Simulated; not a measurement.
## SnO2 (P4_2/mnm) under several functionals

**The experiment to reproduce.**

A printed reference work, textbook reports, for a bulk crystal of SnO2: lattice constant a 4.7373 Å; lattice constant c 3.1864 Å.

Plane-wave DFT with scalar-relativistic PAW potentials. The same structure was relaxed (cell and atoms, symmetry kept) in separate runs at each level. No spin polarisation.

| level | cutoff (eV) | k mesh | V (Å³/atom) | a (Å) | c (Å) | gap (eV) | B0 (GPa) |
| --- | --- | --- | --- | --- | --- | --- | --- |
| LDA | 420 | 6×6×8 | 11.858 | 4.722 | 3.190 | 1.16 | – |
| PBEsol | 420 | 6×6×8 | 12.175 | 4.769 | 3.212 | 0.92 | – |
| PBE+D3(BJ) | 420 | 6×6×8 | 12.371 | 4.794 | 3.230 | 0.84 | – |
| PBE | 420 | 6×6×8 | 12.577 | 4.827 | 3.238 | 0.68 | 165 |

**Question.** Where does r2SCAN (500 eV, k mesh 6×6×8) fall?

**Answer.** V (Å³/atom) 12.087, a (Å) 4.760, c (Å) 3.201, gap (eV) 1.77, B0 (GPa) 202. Its volume is between those of LDA and PBEsol. The usual order of volumes, LDA < PBEsol < PBE, holds here (11.858, 12.175, 12.577 Å³/atom). As a rule LDA overbinds; PBEsol, built on the gradient expansion of slowly varying densities, lies between LDA and PBE; PBE's stronger gradient term for exchange weakens bonds. Adding D3 to PBE changes the volume by -1.6 %; the term is attractive, so it pulls cells in. In ionic crystals its C6 for cations, set by coordination number and not by charge, is often too large, so it can pull in too far. r2SCAN lies 3.9 % under PBE in volume. B0 goes from 202.5 to 165.1 GPa as the volume grows by 4.1 %; on one curve with B' = 5.4 the volume alone, B ∝ V^(−B'), would give 163.3 GPa, and the rest of the difference is the functional's own stiffness. Each gap belongs to its own cell, so it mixes the functional's effect with that of the volume; gaps are the least found on the k mesh or on a band path.

For PBE: A measured lattice constant a of SnO2 is 4.7373 Å (a printed reference work, textbook); the calculated 4.827 Å misses it by +1.9 %. A measured lattice constant c of SnO2 is 3.1864 Å (a printed reference work, textbook); the calculated 3.238 Å misses it by +1.6 %. The calculations are for 0 K without zero-point motion.

Wall time of the runs with 6 atoms in the input, where recorded: PBE cell relaxation, 6.5 s on 4 threads; PBE fixed-volume relaxation (7 runs), 15 to 20 s each on 2 threads; PBEsol cell relaxation, 28 s on 2 threads; LDA cell relaxation, 33 s on one thread; PBE+D3(BJ) cell relaxation, 33 s on one thread; r2SCAN fixed-volume relaxation (4 runs), 37 to 43 s each on 2 threads; r2SCAN cell relaxation, 44 s on 2 threads. They ran on Arm Neoverse V1 or Intel Xeon Platinum 8488C (Sapphire Rapids). The times give a sense of scale, and aren't a controlled comparison. The hosts were shared, so the times are rough. The program was a development build.
